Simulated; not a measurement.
Runs of the program on Ge. Symmetry: Fmmm, No. 69, orthorhombic system. The conventional cell has a = 5.261 Å, b = 5.771 Å, c = 10.231 Å, α = 90.00°, β = 90.00°, γ = 90.00°. Around Ge (site symmetry m2m) lie 5 Ge at 2.61 to 2.73 Å. Ge (site symmetry mm2) is surrounded by 6 Ge at 2.71 to 2.96 Å. This isn't the form of Ge at room conditions, which is diamond.

```tsv
task	level	cell	cutoff (eV)	points for each segment of the path	gap on the mesh (eV)	pressure (GPa)	relaxed volume (Å³/atom)	largest force (eV/Å)
band structure	PBE	as given	420	14	none	(d)	-	0.08
band structure	r2SCAN	as given	500	14	none	-2.6	-	0.21
band structure	PBEsol	as given	420	14	none	-3.7	-	0.09
band structure	LDA	as given	420	14	none	-5.3	-	0.12
band structure	RPBE	as given	420	14	none	1.5	-	0.07
band structure	revPBE	as given	420	14	none	(c)	-	0.07
relaxation of cell and atoms	BLYP+D4	relaxed	420	-	none	0.0	(b)	-
relaxation of cell and atoms	BLYP+D3(BJ)	relaxed	420	-	none	0.0	19.41	0.01
band structure	BLYP	as given	420	14	none	(a)	-	0.12
```

Alike in all rows: potentials or basis built-in PAW; no spin polarisation; k mesh 5 × 5 × 5; smearing fermi-dirac 0.05 eV.

Estimate the missing entries.

(a) 6.0; (b) 23.52; (c) 1.0; (d) -0.2.

Caveats: the PAW data sets come from PBE, with cores solved anew for the run's functional, which leaves a small shift of forces and pressure (some runs); the plane-wave basis is chosen anew once the cell has moved, so the energies of steps on either side of that aren't comparable (some runs); pairwise dispersion overbinds metals, which lowers pressure and volume (some runs); the volume moved by over 15 % (some runs).

A k mesh can miss the band edges, and the runs leave out spin-orbit coupling on Ge.

A gap of «none» marks a metal or a gap under the smearing width.

Timing: 9 timed runs behind this (inputs of 4 atoms) needed 9.4 to 74 s of wall time each (median 14 s), on 2 threads of Arm Neoverse V1. Of these: revPBE band structure, 9.4 s; PBEsol band structure, 9.5 s; LDA band structure, 9.7 s; BLYP band structure, 15 s; r2SCAN band structure, 20 s; BLYP+D4 cell relaxation, 74 s. The times give a sense of scale, and aren't a controlled comparison. The hosts were shared with other jobs. The program was a development build.
